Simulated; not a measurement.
Runs of the program on CsI. It takes space group Fm-3m (No. 225, cubic). Conventional cell: a = 7.810 Å, b = 7.810 Å, c = 7.810 Å, α = 90.00°, β = 90.00°, γ = 90.00°. Around Cs (site symmetry m-3m) lie 6 I at 3.91 Å. Around I (site symmetry m-3m) lie 6 Cs at 3.91 Å. The cell comes from a database or a generator and needn't be the stable form of this composition.

```tsv
task	level	potentials or basis	k mesh	cutoff (eV)	smearing	share of exact exchange	screening of exact exchange	optics k mesh	broadening	basis error allowed	mesh quality	gap on the mesh (eV)
single point	HSE(alpha, omega)	all-electron PAW datasets made for the crystal	3 × 3 × 3	340	fermi-dirac 0.05 eV	0.25	0.1 1/A	-	-	-	coarse	(a)
single point	HSE(alpha, omega)	all-electron PAW datasets made for the crystal	3 × 3 × 3	340	fermi-dirac 0.05 eV	0.25	0.6 1/A	-	-	-	coarse	4.26
single point	PBEsol+D3(BJ)	all-electron LAPW, scalar-relativistic	6 × 6 × 6	93	fermi-dirac 0.02 eV	-	-	-	-	0.001 eV/atom	not flagged	3.79
single point	HSE(alpha, omega)	all-electron PAW datasets made for the crystal	3 × 3 × 3	340	fermi-dirac 0.05 eV	0.25	0.4 1/A	-	-	-	coarse	4.48
optical spectrum	revPBE-LDA	all-electron LAPW, inner shells corrected to Dirac's equation	6 × 6 × 6	102	fixed	-	-	9 × 9 × 9	0.15 eV	0.0005 eV/atom	not flagged	(b)
```

Alike in all rows: no spin polarisation; cell as given.

Q: Estimate the missing entries.

A: (a) 5.20; (b) 4.25.

Caveats: some runs use coarse meshes; spin-orbit coupling is left out, which moves the levels of the heavy elements; an odd mesh through Γ misses points on the zone boundary, where band edges often lie (some runs); local fields are left out (some runs).

A k mesh can miss the band edges, and the runs leave out spin-orbit coupling on Cs, I.

Not every run made on this cell is shown here.

Run times: 5 timed runs behind this (inputs of 2 atoms) needed 4.1 s to 1.7 min of wall time each (median 51 s), on one thread of Arm Neoverse V1 or Arm Neoverse V2. Among them: PBEsol+D3(BJ) single point, 4.1 s; HSE(alpha single point (3 runs), 50 to 54 s each. Launch command of the longest: `dft run input.yaml --threads 1 --pin off --max-ram 2560MiB --backend cpu --events-out ev --progress --plain --runs-dir out`. Each time covers all that its run computed. The hosts were shared, so the times are rough. The program was a development build.
